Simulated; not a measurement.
**Comparing structures of Mg2Si**

Computed with DFT PBE, scalar-relativistic, plane waves, PAW. All cells share a 420 eV cutoff and Γ-centred k meshes spaced at most 0.3 Å⁻¹ (0.19 for metals, 2π included).

All energies are static (0 K, no zero-point motion). The comparison covers the computed candidates alone. The k mesh leaves about 4 meV/atom of noise in metals.  Against the elements the lowest lies at -0.16 eV/atom.

5 of the 6 relaxed structures, chosen for unlike contacts. Contacts of a pair count up to 1.25 times its shortest distance.

| cell | type or group | contacts | shortest Mg–Si (Å) | V (Å³/atom) | gap on mesh (eV) | ΔE (meV/atom) |
| --- | --- | --- | --- | --- | --- | --- |
| A | I4_1/amd | Mg: 7 Mg + 4 Si; Si: 8 Mg | 2.87 | 20.31 | 0.00 | 280 |
| B | cotunnite | Mg: 9 Mg + 4.5 Si; Si: 9 Mg | 2.64 | 19.81 | 0.00 | 56 |
| C | Cu2Sb | Mg: 8 Mg + 4.5 Si; Si: 9 Mg | 2.68 | 20.16 | 0.00 | 93 |
| D | fluorite | Mg: 6 Mg + 4 Si; Si: 8 Mg | 2.76 | 21.49 | 0.22 | 0 |
| E | rutile | Mg: 9 Mg + 3 Si; Si: 6 Mg | 2.60 | 24.79 | 0.00 | 204 |

**Question.** With H = E + PV at fixed volumes, which structure takes over first under pressure?

**Answer.** Enthalpies over D in meV/atom, with 1 GPa Å³ = 6.24 meV:

```csv
P (GPa),B,C,E,A
0,56,93,204,280
3,25,68,266,258
9,-38,18,390,214
```

B (cotunnite) crosses zero first, at 56 / (6.24 × 1.67) = 5.4 GPa. This holds only while the pressure stays small beside the bulk moduli; compression, and phases that weren't computed, would shift it.

Time and hardware: 16 of the runs behind this (inputs of 2 to 12 atoms) took 1.4 s to 7.1 min of wall time each (median 12 s), on 1 to 2 threads of various Arm Neoverse and Intel Xeon processors (where recorded). Launch command of the longest: `dft run input.yaml --threads 1 --pin off --max-ram 2560MiB --backend cpu --events-out ev --progress --plain --runs-dir out`. Some hosts were shared, and the program was a development build.
